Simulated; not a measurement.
# SiO2 (P6_422): a series of runs, part 2 of 2

Earlier steps stand in the parts before.

## Step 3: Relaxation of cell and atoms, PBE

Input file input.yaml:

```yaml
crystal:
  lattice:
    - [5.0605222284, 0.0, 0.0]
    - [-2.5302611142, 4.3825408062, 0.0]
    - [0.0, 0.0, 5.54135331]
  atoms:
    - { symbol: Si, position: [0.5, 0.0, 0.0] }
    - { symbol: Si, position: [0.5, 0.5, 0.6666666667] }
    - { symbol: Si, position: [0.0, 0.5, 0.3333333333] }
    - { symbol: O, position: [0.20860537, 0.79139463, 0.1666666667] }
    - { symbol: O, position: [0.20860537, 0.41721074, 0.5] }
    - { symbol: O, position: [0.41721074, 0.20860537, 0.8333333333] }
    - { symbol: O, position: [0.79139463, 0.20860537, 0.1666666667] }
    - { symbol: O, position: [0.79139463, 0.58278926, 0.5] }
    - { symbol: O, position: [0.58278926, 0.79139463, 0.8333333333] }
hamiltonian:
  xc: pbe
  pseudopotentials: { kind: paw }
kpoints:
  mp_grid: { grid: [6, 6, 5] }
scf:
  occupations: { method: fermi_dirac, width: 0.05 }
output:
  forces: true
  stress: true
  eigenvalues: true
relax:
  f_tol: 0.01
  max_steps: 40
  cell: { stress_tol: 0.05 }
```

Potentials or basis: built-in PAW.

Run with:

```console
dft run input.yaml --threads 4 --pin off --max-ram 11264MiB --backend cpu --events-out ev --progress --plain --runs-dir out
```

Output:

```text
Warning: RAYON_NUM_THREADS=4 ignored (pool sized by the plan → 4); use --threads N
Engine: dft, aarch64-unknown-linux-gnu
Pseudopotentials: kind: paw
Pseudopotential: Si, paw, valence charge 4, recommended cutoff 420 eV (normal), Si.paw
Pseudopotential: O, paw, valence charge 6, recommended cutoff 420 eV (normal), O.paw
Functional definition: PBE
  parameter kappa = 0.804
  parameter beta = 0.06672455060314922
  exchange = pbe_x(kappa = kappa, mu = beta*pi^2/3)
  correlation = pbe_c(beta = beta)
Crystal: 9 atoms, lattice volume = 122.896 Å³
Basis set: ecut = 420 eV, 2449 PW (Γ), exchange–correlation on 72×72×80 points (8 copies of the dense FFT grid, shifted against one another)
Bands: 33, of which v1, the nominal top of the filled ones, is band 24 counted from 1 (23 counted from 0)
[... 122 lines left out ...]
       -0.000000       0.010156       0.000000
        0.000000       0.000000       0.010817
  P = ⅓ Tr σ = 0.0104 GPa (0.104 kbar)
--- Band table (eV; the first three rows and the last of 21) ---
  k-point 0: bands = ["-17.6311", "-16.2179", "-16.2179", "-15.6349", "-15.6029", "-15.6029", "-6.8329", "-6.8329", "-4.0229", "-3.7159", "-3.6226", "-3.6226", "-1.1700", "-1.1117", "-1.1117", "-0.8557", "-0.0298", "-0.0211", "-0.0211", "0.6784", "0.6784", "1.2008", "1.2008", "1.4607", "7.1913", "10.4992", "10.4992", "10.7472", "10.7472", "11.4263", "12.5336", "13.7092", "14.4314"]
  k-point 1: bands = ["-17.5611", "-16.6418", "-15.8454", "-15.6311", "-15.6049", "-15.6039", "-7.5408", "-5.9597", "-4.0622", "-3.9261", "-3.8743", "-3.2574", "-1.1895", "-1.0985", "-0.9394", "-0.7493", "-0.2014", "-0.0982", "-0.0320", "0.1883", "0.8083", "1.0878", "1.5023", "1.5248", "7.5529", "10.2998", "10.3330", "10.6286", "11.2490", "11.6751", "12.3555", "13.5412", "13.8939"]
  k-point 2: bands = ["-17.3574", "-17.0395", "-15.6218", "-15.6206", "-15.6117", "-15.6054", "-7.9428", "-5.0770", "-4.3430", "-4.1201", "-4.0940", "-2.9829", "-1.1008", "-0.9773", "-0.7996", "-0.5077", "-0.4615", "-0.2655", "-0.2653", "-0.1027", "0.5609", "1.3208", "1.5979", "1.6474", "8.4655", "9.5526", "10.0961", "10.9824", "11.7032", "11.9276", "12.3345", "13.1627", "13.5374"]
  k-point 20: bands = ["-17.1457", "-16.6161", "-16.4229", "-15.6437", "-15.6309", "-15.6222", "-6.5218", "-5.9879", "-5.1539", "-3.7193", "-3.4059", "-3.4054", "-1.5239", "-1.1855", "-1.1359", "-0.4024", "-0.3108", "-0.2676", "0.4483", "0.6428", "0.7158", "0.9025", "0.9516", "1.1643", "9.8461", "10.6479", "11.1577", "11.2333", "11.5125", "11.7273", "11.7995", "12.3085", "12.7835"]
--- Relaxed structure (5 steps of the walk, 5 accepted, 2 SCFs on fresh bases) ---
  F+E_penalty+E_count = -5322.19237454 eV   max|allowed force component| = 1.139e-4 eV/Å   (the final SCF, on the basis selected at the relaxed cell)
  cell:  # Å, volume = 126.0703 Å³
    - [5.10537084443345, 0.0, 1.6335867201196283e-35]
    - [-2.552685422216725, 4.421380847019779, 7.671572233391172e-35]
    - [1.7888037578247343e-35, 1.0732822546948405e-34, 5.585055746870398]
  atoms:
    - { symbol: Si, position: [0.5, -1.3400358438909991e-20, -1.6704779438076223e-52] }
    - { symbol: Si, position: [0.5, 0.5, 0.6666666666666666] }
    - { symbol: Si, position: [-5.2137262161713616e-36, 0.5, 0.3333333333333333] }
    - { symbol: O, position: [0.2080195269569789, 0.7919804730430213, 0.16666666666666666] }
    - { symbol: O, position: [0.2080195269569788, 0.4160390539139576, 0.5] }
    - { symbol: O, position: [0.41603905391395757, 0.2080195269569788, 0.8333333333333334] }
    - { symbol: O, position: [0.7919804730430212, 0.2080195269569788, 0.16666666666666666] }
    - { symbol: O, position: [0.7919804730430213, 0.5839609460860424, 0.5] }
    - { symbol: O, position: [0.5839609460860424, 0.7919804730430213, 0.8333333333333334] }
```

Wall time 17 s (4 threads of Arm Neoverse V2, shared host); peak memory 0.44 GiB.

What came out:

```
Free energy                            : -5322.1924 eV
Relaxed volume                         : 14.01 Å³/atom
Relaxed cell                           : a = 5.105 Å, b = 5.105 Å, c = 5.585 Å, α = 90.00°, β = 90.00°, γ = 120.00°
Space group after relaxing (to 0.05 Å) : P6_422 (No. 181)
Energy gained by relaxing              : 5.8 meV/atom
Ionic steps                            : 7
Pressure after relaxing                : 0.0 GPa
Band gap on the k mesh                 : 5.54 eV, indirect (least direct gap 5.73 eV)
```

The path:
```
step  energy change (eV)  largest force (eV/Å)  volume (Å³)
   1              0.0000                0.2477       122.90
   2             -0.0307                0.1517       124.45
   3             -0.0386                0.0478       126.06
   4             -0.0399                0.0006       125.92
   5             -0.0522                0.0006       125.92
   6             -0.0518                0.0001       126.07
   7             -0.0523                0.0001       126.07
```

Final structure:
```xyz
9
Lattice="5.1054 0.0000 0.0000 -2.5527 4.4214 0.0000 0.0000 0.0000 5.5851" Properties=species:S:1:pos:R:3 pbc="T T T"
Si    2.5527    0.0000    0.0000
Si    1.2763    2.2107    3.7234
Si   -1.2763    2.2107    1.8617
O    -0.9597    3.5016    0.9308
O     0.0000    1.8395    2.7925
O     1.5930    0.9197    4.6542
O     3.5123    0.9197    0.9308
O     2.5527    2.5819    2.7925
O     0.9597    3.5016    4.6542
```

Levels at points of the mesh, in eV from the valence-band top:
| k point | band 21 | band 22 | band 23 | band 24 | band 25 | band 26 | band 27 | band 28 |
| --- | --- | --- | --- | --- | --- | --- | --- | --- |
| (0.00, 0.00, 0.00) | -0.97 | -0.45 | -0.45 | -0.19 | 5.54 | 8.85 | 8.85 | 9.10 |
| (0.00, -0.50, 0.00) | -1.11 | -0.96 | -0.34 | -0.01 | 7.59 | 8.40 | 9.51 | 9.56 |

Caveat: odd divisions of the mesh miss points on the zone boundary, where band edges often lie, so the gap on the mesh can be too wide; the plane-wave basis is chosen anew once the cell has moved, so the energies of steps on either side of that aren't comparable; the pressure holds a Pulay correction of +0.6 GPa for the finite cutoff. A k mesh can miss the band edges.
